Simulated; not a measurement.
## Li3PO4: ¹⁷O NMR of the central transition

Cell: a Materials Project structure (computed, not necessarily an observed phase), taken as it stands.

Space group Pmn2_1 (No. 31); a = 6.0575, b = 5.2020, c = 4.8134 Å.

| site | Wyckoff | site symmetry | x | y | z |
| --- | --- | --- | --- | --- | --- |
| Li1 | 2a | m.. | 0.0000 | 0.8421 | 0.5097 |
| Li3 | 4b | 1 | 0.2515 | 0.3277 | 0.5091 |
| P | 2a | m.. | 0.5000 | 0.8254 | 0.5010 |
| O9 | 4b | 1 | 0.7913 | 0.3132 | 0.1079 |
| O10 | 2a | m.. | 0.5000 | 0.1065 | 0.6031 |
| O11 | 2a | m.. | 0.5000 | 0.8198 | 0.1811 |

One atom of each set is listed.

The numbers come from a DFT calculation (r2SCAN, plane waves and PAW, scalar-relativistic, 500 eV cutoff, Γ-centred 4×4×4 k-points, Fermi–Dirac smearing 0.02 eV).

¹⁷O has I = 5/2 and Q = -25.58 mb (Pyykkö 2018); at 18.8 T its Larmor frequency is ν₀ = 108.6 MHz. Only the quadrupole interaction is simulated: positions count from each site's isotropic chemical shift, and J coupling is left out, as are shift anisotropy and dipolar coupling, which fast spinning averages.

Q: Simulate the second-order pattern (fast magic-angle spinning, Gaussian broadening 0.1 kHz) of site O10 (1 P at 1.54 Å, 3 Li at 1.95–1.98 Å; also 1 Li at 2.87 Å).

A: The calculation gives C_Q = -5.34 MHz and η = 0.13, so ν_Q = 0.801 MHz and the centre of gravity lies at -14.6 ppm (-1.58 kHz).

```csv
offset (kHz),height
-4.127,0
-4.026,0
-3.926,4
-3.825,6
-3.725,6
-3.624,6
-3.523,6
-3.423,6
-3.322,6
-3.221,7
-3.121,7
-3.020,7
-2.920,7
-2.819,7
-2.718,8
-2.618,23
-2.517,51
-2.417,73
-2.316,81
-2.215,60
-2.115,52
-2.014,47
-1.914,45
-1.813,44
-1.712,43
-1.612,43
-1.511,43
-1.410,44
-1.310,45
-1.209,47
-1.109,50
-1.008,54
-0.907,62
-0.807,79
-0.706,100
-0.606,79
-0.505,60
-0.404,19
-0.304,0
-0.203,0
```

At O10 V_zz points along its shortest bond, to P (within 1°).

The run took 78 s of wall time (78 s of CPU time) and 0.71 GiB at its peak, on 1 thread of Arm Neoverse V1 (aarch64; 8 cores open to the job, memory cap 2.5 GiB, no GPU), a shared host with a load of 0.3 a core.
